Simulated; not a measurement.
A 12-atom cell of Li2O (Pnma) from a materials database, relaxed with r2SCAN: space group Pnma (No. 62), orthorhombic; conventional cell a = 5.054 Å, b = 3.090 Å, c = 5.812 Å, 7.56 Å³ an atom. Li is surrounded by 3 O at 1.94–2.07 Å; Li is surrounded by 4 O at 1.94–1.96 Å; O is surrounded by 7 Li at 1.94–2.07 Å. The primitive cell holds 12 atoms in 90.77 Å³. The values are computed, spin-unpolarised, and not measurements.

Computed values: HSE06 (4×6×4) gives a least gap of 7.49 eV, direct. PBEsol's static dielectric constant, on its own cell and averaged over directions, is 14.0.

(1) What is the density?

(2) At what wavelength does absorption set in by HSE06, excitons left aside?

(3) As a gate dielectric 2.5 nm thick, what equivalent oxide thickness and capacitance would it have, with 3.9 for amorphous SiO₂?

Answers

(1) The cell holds 8 Li, 4 O: M = 8×6.940 + 4×15.999 = 119.52 u in V = 90.77 Å³. ρ = 1.66054 × M/V = 1.66054 × 119.52/90.77 = 2.186 g/cm³, for the static r2SCAN lattice.

(2) λ = 1239.84 eV nm/E: 166 nm for the least gap. That lies in the ultraviolet, so by this gap the crystal is transparent to visible light.

(3) EOT = t × 3.9/κ = 2.5 × 3.9/14.0 = 0.70 nm; C/A = ε₀κ/t = 8.854 × 14.0/2.5 = 49.6 fF/µm². This takes the ideal crystal's mean κ, without interface layers; the tensor is anisotropic (12.2, 13.8, 15.9), so an oriented film differs.

The meshes of the hybrids are coarse, so their gaps aren't converged to the digits shown.

For a response run the program warns that the ground state's bands aren't all converged, so ε∞ carries an extra error.

Wall time of the runs: PBE relaxation (12 atoms), 15 s; PBE band structure (12 atoms), 19 s; PBEsol phonon run, 37 s; r2SCAN relaxation (12 atoms), 39 s; PBEsol relaxation (12 atoms), 44 s; HSE06 single point (12 atoms), 2 min. They ran on one NVIDIA H100 GPU, with 2 threads of AMD EPYC 7R13 (Zen 3). This isn't a like-for-like benchmark. The hosts were shared with other jobs. The program was a development build.
